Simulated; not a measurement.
Input and command of a calculation (plane waves; scalar-relativistic PAW potentials unless the input names others):

```yaml
crystal:
  lattice:
    - [4.5726009694, 0.0, 0.0]
    - [-2.2863004847, 3.9599886008, 0.0]
    - [0.0, 0.0, 6.3744]
  atoms:
    - { symbol: Vx, position: [0.5, 0.0, 0.0] }
    - { symbol: V, position: [0.5, 0.5, 0.6666666667] }
    - { symbol: V, position: [0.0, 0.5, 0.3333333333] }
    - { symbol: Si, position: [0.1626, 0.3252, 0.0] }
    - { symbol: Si, position: [0.8374, 0.1626, 0.6666666667] }
    - { symbol: Si, position: [0.6748, 0.8374, 0.3333333333] }
    - { symbol: Si, position: [0.8374, 0.6748, 0.0] }
    - { symbol: Si, position: [0.1626, 0.8374, 0.6666666667] }
    - { symbol: Si, position: [0.3252, 0.1626, 0.3333333333] }
basis:
  ecutwfc: 420
kpoints:
  mp_grid: { grid: [9, 9, 6] }
hamiltonian:
  xc: pbe
scf:
  occupations: { method: gaussian, width: 0.1 }
  max_iter: 50
output:
  forces: true
  eigenvalues: true
  stress: true
```

```bash
dft run input.yaml --threads 2 --pin off --max-ram 2662MiB --backend cpu --events-out ev --progress --plain --runs-dir out
```

Question: Will this input run?

Answer: The program refuses it, because of an unknown element (crystal.atoms[0].symbol: "V" → "Vx"). With the sound run's settings it is accepted.

Abridged log:
```
Error: YAML parse error: error: line 7 column 17: `Vx` is not an element symbol (H … Og, case-exact)
 --> <input>:7:17
  |
5 |     - [0.0, 0.0, 6.3744]
6 |   atoms:
7 |     - { symbol: Vx, position: [0.5, 0.0, 0.0] }
  |                 ^ `Vx` is not an element symbol (H … Og, case-exact)
8 |     - { symbol: V, position: [0.5, 0.5, 0.6666666667] }
9 |     - { symbol: V, position: [0.0, 0.5, 0.3333333333] }
  |
```